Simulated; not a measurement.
Theory: DFT, PBE, all-electron PAW with datasets made for the crystal, scalar-relativistic.

Fixed geometries (conventional cell, sites, source; prototypes and MP cells may be hypothetical) and settings:

GeSe2: Fm-3m, a = 6.60 Å, b = 6.60 Å, c = 6.60 Å, α = 90.00°, β = 90.00°, γ = 90.00°; Ge 4a (0.000 0.000 0.000), Se 8c (0.250 0.750 0.750); fluorite type, relaxed by us; 13×13×13 k mesh, smearing 0.05 eV, no spin
GeI2: Fm-3m, a = 7.56 Å, b = 7.56 Å, c = 7.56 Å, α = 90.00°, β = 90.00°, γ = 90.00°; Ge 4a (0.000 0.000 0.000), I 8c (0.250 0.750 0.750); fluorite type, relaxed by us; 12×12×12 k mesh, smearing 0.05 eV, no spin
Mg2Ge: Fm-3m, a = 6.38 Å, b = 6.38 Å, c = 6.38 Å, α = 90.00°, β = 90.00°, γ = 90.00°; Mg 8c (0.250 0.750 0.750), Ge 4a (0.000 0.000 0.000); COD 9009014, reported, may be off; 10×10×10 k mesh, smearing 0.05 eV, no spin
GeBr2: Fm-3m, a = 7.00 Å, b = 7.00 Å, c = 7.00 Å, α = 90.00°, β = 90.00°, γ = 90.00°; Ge 4a (0.000 0.000 0.000), Br 8c (0.250 0.750 0.750); fluorite type, relaxed by us; 11×11×11 k mesh, smearing 0.08 eV, no spin
Ge: P6_3/mmc, a = 4.00 Å, b = 4.00 Å, c = 6.60 Å, α = 90.00°, β = 90.00°, γ = 120.00°; Ge 4f (0.667 0.333 0.063); MP-relaxed cell mp-1007760; 11×11×6 k mesh, smearing 0.05 eV, no spin
GeS2: Fm-3m, a = 6.22 Å, b = 6.22 Å, c = 6.22 Å, α = 90.00°, β = 90.00°, γ = 90.00°; Ge 4a (0.000 0.000 0.000), S 8c (0.250 0.750 0.750); fluorite type, relaxed by us; 12×12×12 k mesh, smearing 0.05 eV, no spin

The contact density is the mean electron density over the nuclear volume; datasets are made for each crystal, so small differences are uncertain.

Semilocal functionals give too small gaps and can close them; gaps under 0.4 eV may also close off the mesh.

No spin–orbit coupling, which matters for the heavy atoms here.

Q: Order by the contact density at Ge, relative to GeSe2 (Fm-3m), lowest value first.
A. GeS2 (Fm-3m)
B. GeBr2 (Fm-3m)
C. GeSe2 (Fm-3m)
D. GeI2 (Fm-3m)
E. Mg2Ge (Fm-3m)
F. Ge (P6_3/mmc)

A: E (-56 e/Å³), F (-52 e/Å³), A (-11 e/Å³), C (0 e/Å³), D (+14 e/Å³), B (+21 e/Å³).

Timing: 6 timed runs behind this (inputs of 3 to 4 atoms) needed 11 to 25 s of wall time each (median 16 s), on one thread of Arm Neoverse V1 (where recorded). Launch command of the longest: `dft run input.yaml --threads 1 --pin off --max-ram 4096MiB --backend cpu --events-out ev --progress --plain --runs-dir out`. Some hosts were shared, so the times are rough. The program was a development build.
